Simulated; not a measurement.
**Calculated quadrupolar parameters for CaSiO3**

The cell is a Materials Project structure (computed, not necessarily an observed phase), atoms as given.

Space group P2_1/c (No. 14); a = 7.0842, b = 7.3254, c = 15.4346 Å, β = 95.46°.

```csv
site,Wyckoff,site symmetry,x,y,z
Ca1,4e,1,0.0292,0.1244,0.2526
Ca5,4e,1,0.2635,0.3785,0.1022
Ca9,4e,1,0.2605,0.8731,0.1000
Si13,4e,1,0.5569,0.1236,0.1985
Si17,4e,1,0.7691,0.4076,0.0925
Si21,4e,1,0.7693,0.8414,0.0923
O25,4e,1,0.5929,0.9446,0.1358
O29,4e,1,0.5939,0.3032,0.1358
O33,4e,1,0.7270,0.6242,0.1097
O37,4e,1,0.3305,0.1250,0.2014
O39,4e,1,0.7006,0.1235,0.2855
O41,4e,1,0.7628,0.3720,0.9902
O45,4e,1,0.7660,0.8775,0.9906
O49,4e,1,0.9639,0.6128,0.6519
O53,4e,1,0.9649,0.1391,0.6506
```

One atom of each set is listed.

Level of theory: DFT, PBE, plane waves and PAW (field gradients read without the response of the frozen cores, which leaves them typically 4 to 6 % off), scalar-relativistic, 420 eV cutoff, Γ-centred 3×3×2 k-points, Fermi–Dirac smearing 0.02 eV.

C_Q = eQV_zz/h, which is 24.18 MHz for Q = 1 b and V_zz = 10²¹ V/m²; η = (V_xx − V_yy)/V_zz.

⁴³Ca: I = 7/2, Q = -40.80 mb; ¹⁷O: I = 5/2, Q = -25.58 mb. Q values from Pyykkö, Mol. Phys. 116, 1328 (2018).

```json
{"site": "Ca1", "atoms": "4", "first shell": "7 O at 2.35–2.61 Å", "V_zz (10²¹ V/m²)": "1.24", "η": "0.60", "C_Q (MHz)": "-1.23"}
{"site": "Ca5", "atoms": "4", "first shell": "6 O at 2.31–2.49 Å", "V_zz (10²¹ V/m²)": "-2.20", "η": "0.36", "C_Q (MHz)": "2.17"}
{"site": "Ca9", "atoms": "4", "first shell": "6 O at 2.27–2.54 Å", "V_zz (10²¹ V/m²)": "-2.32", "η": "0.43", "C_Q (MHz)": "2.29"}
{"site": "Si13", "atoms": "4", "first shell": "4 O at 1.61–1.67 Å", "V_zz (10²¹ V/m²)": "-4.20", "η": "0.55", "C_Q (MHz)": "–"}
{"site": "Si17", "atoms": "4", "first shell": "4 O at 1.60–1.65 Å", "V_zz (10²¹ V/m²)": "-3.37", "η": "0.42", "C_Q (MHz)": "–"}
{"site": "Si21", "atoms": "4", "first shell": "4 O at 1.59–1.66 Å", "V_zz (10²¹ V/m²)": "-3.75", "η": "0.43", "C_Q (MHz)": "–"}
{"site": "O25", "atoms": "4", "first shell": "2 Si at 1.66 Å, angle 139°; also 1 Ca at 2.42 Å", "V_zz (10²¹ V/m²)": "8.36", "η": "0.52", "C_Q (MHz)": "-5.17"}
{"site": "O29", "atoms": "4", "first shell": "2 Si at 1.65–1.67 Å, angle 140°; also 1 Ca at 2.41 Å", "V_zz (10²¹ V/m²)": "8.38", "η": "0.51", "C_Q (MHz)": "-5.18"}
{"site": "O33", "atoms": "4", "first shell": "2 Si at 1.64–1.65 Å, angle 150°; also 2 Ca at 2.61–3.28 Å", "V_zz (10²¹ V/m²)": "8.73", "η": "0.09", "C_Q (MHz)": "-5.40"}
{"site": "O37", "atoms": "4", "first shell": "1 Si at 1.61 Å; also 3 Ca at 2.35–2.44 Å", "V_zz (10²¹ V/m²)": "5.14", "η": "0.39", "C_Q (MHz)": "-3.18"}
{"site": "O39", "atoms": "4", "first shell": "1 Si at 1.61 Å; also 3 Ca at 2.43–2.54 Å", "V_zz (10²¹ V/m²)": "4.98", "η": "0.06", "C_Q (MHz)": "-3.08"}
{"site": "O41", "atoms": "4", "first shell": "1 Si at 1.60 Å, 2 Ca at 2.27–2.31 Å", "V_zz (10²¹ V/m²)": "4.49", "η": "0.04", "C_Q (MHz)": "-2.78"}
{"site": "O45", "atoms": "4", "first shell": "1 Si at 1.59 Å, 2 Ca at 2.30–2.36 Å", "V_zz (10²¹ V/m²)": "4.33", "η": "0.29", "C_Q (MHz)": "-2.68"}
{"site": "O49", "atoms": "4", "first shell": "1 Si at 1.62 Å; also 3 Ca at 2.32–2.42 Å", "V_zz (10²¹ V/m²)": "4.44", "η": "0.13", "C_Q (MHz)": "-2.75"}
{"site": "O53", "atoms": "4", "first shell": "1 Si at 1.62 Å; also 3 Ca at 2.31–2.44 Å", "V_zz (10²¹ V/m²)": "4.45", "η": "0.11", "C_Q (MHz)": "-2.75"}
```

At O37, O39, O49 and O53 V_zz points along its bond to Si (within 8°) in each case. At O25, O29 and O33 V_zz runs parallel to the line that joins its two neighbours (within 4°) in each case. At O41 and O45 V_zz points along its shortest bond, to Si (within 5°) in each case.

Si has no stable isotope with a ground-state quadrupole moment in the table, so no C_Q is given.

The largest force is 0.4 eV/Å, so the atoms aren't at the calculated equilibrium and relaxing them would move these values.

The run behind this (60 atoms in its input) took 4.3 min (wall time) on one thread of Arm Neoverse V1. Launch command: `dft run input.yaml --threads 1 --pin off --max-ram 3072MiB --backend cpu --events-out ev --progress --plain --runs-dir out`. The host was shared, so the time is rough. The program was a development build.
